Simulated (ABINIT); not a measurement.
ZrO2: band structure with PBE

Crystal: ZrO2.

```
Zr O
1.0
     0.00000    2.54507    2.54507
     2.54507    0.00000    2.54507
     2.54507    2.54507    0.00000
Zr O
1 2
Direct
  0.00000 0.00000 0.00000
  0.75000 0.75000 0.75000
  0.25000 0.25000 0.25000
```

Measurements of this composition are mostly on another form, of space group No. 14.

```yaml
Program: ABINIT 10.8.3 (patched build)
Task: band structure
Functional: PBE
Potentials_or_basis: PseudoDojo NC SR PBE v0.5 standard
Cutoff: 1143 eV
k_mesh: 9 × 9 × 9
Occupations: fermi-dirac, width 0.05 eV
Spin: no spin polarisation
```

| Quantity | Value |
| --- | --- |
| Pressure | 3.3 GPa |
| Band gap on the k mesh | 3.42 eV, indirect (least direct gap 3.90 eV) |
| Band gap along the path | 3.37 eV, indirect (least direct gap 3.80 eV) |
| Valence electrons inside the program's atomic spheres | Zr 8.24; O 6.34 |

Levels at the corners of the path, in eV from the valence-band top:
| point | band 10 | band 11 | band 12 | band 13 | band 14 | band 15 |
| --- | --- | --- | --- | --- | --- | --- |
| Γ | -0.53 | -0.53 | -0.53 | 3.37 | 3.37 | 6.61 |
| X | -1.51 | -1.51 | 0.00 | 3.80 | 4.75 | 5.85 |
| W | -2.37 | -1.38 | -0.20 | 4.45 | 4.59 | 6.30 |
| K | -2.21 | -1.21 | -0.33 | 4.03 | 4.75 | 6.17 |
| Γ | -0.53 | -0.53 | -0.53 | 3.37 | 3.37 | 6.61 |
| L | -2.47 | -1.64 | -1.64 | 4.00 | 4.00 | 6.10 |
| U | -2.21 | -1.21 | -0.33 | 4.03 | 4.75 | 6.17 |
| W | -2.37 | -1.38 | -0.20 | 4.45 | 4.59 | 6.30 |
| L | -2.47 | -1.64 | -1.64 | 4.00 | 4.00 | 6.10 |
| K | -2.21 | -1.21 | -0.33 | 4.03 | 4.75 | 6.17 |

Wall time 2.6 min on 1 thread of Arm Neoverse V1, on a shared host, peak memory 0.16 GiB.

As with any semilocal functional, this PBE gap is likely too small.
